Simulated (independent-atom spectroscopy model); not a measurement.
KLi₆IrO₆: X-ray fluorescence

Material: KLi₆IrO₆, density 4.282 g/cm³ (from a DFT-relaxed cell). Simulated primary fluorescence of a thick homogeneous sample (Sherman equation, xraylib cascade cross sections); no secondary enhancement or detector response. Only a fixed set of main lines is modelled (Kα, Kβ; from Sc Lℓ, Lη, Lα, Lβ1-4,6,15, Lγ1-3; from Gd Mα and Mβ, which are rough), and Siegbahn partners within 80 eV are merged at their weighted mean. Lines under 1 keV or 0.3 % are left out.

Input settings:

```yaml
task: "xrf"
elements: ["K", "Li", "Ir", "O"]
counts: [1, 6, 1, 6]
density: 4.282   # g/cm^3
photon_energy: 15.0   # keV
incidence_angle: 45   # deg
take_off_angle: 45   # deg
```

Conditions: 15 keV photons, incidence 45°, take-off 45° from the surface.

| energy (keV) | assignment | relative intensity | depth (μm) |
| --- | --- | --- | --- |
| 1.979 | Ir Mα1,2 | 2.8 | 1.8 |
| 2.052 | Ir Mβ | 1.1 | 1.7 |
| 3.313 | K Kα1,2 | 0.58 | 1.6 |
| 8.041 | Ir Lℓ | 4.0 | 8.3 |
| 9.167 | Ir Lα1,2 | 100.0 | 9.9 |
| 9.650 | Ir Lη | 1.6 | 11 |
| 10.510 | Ir Lβ4 | 7.6 | 12 |
| 10.525 | Ir Lβ6 | 1.4 | 12 |
| 10.708 | Ir Lβ1 | 68.6 | 12 |
| 10.868 | Ir Lβ3 | 9.4 | 12 |
| 10.919 | Ir Lβ2,15 | 22.3 | 12 |
| 12.513 | Ir Lγ1 | 11.0 | 9.9 |
| 12.841 | Ir Lγ2 | 1.4 | 8.7 |
| 12.924 | Ir Lγ3 | 1.8 | 8.8 |

The depth is the 1/e sampling depth of each line in this geometry.

Q: How do the shares of the listed intensity compare with the atomic fractions?

A: Ir: 99.8 % of the intensity, 7.1 % of the atoms; K: 0.2 % of the intensity, 7.1 % of the atoms. Excitation, fluorescence yield and absorption in the matrix differ from line to line. No peak is listed for Li, O (not excited, outside the range or under the cut).
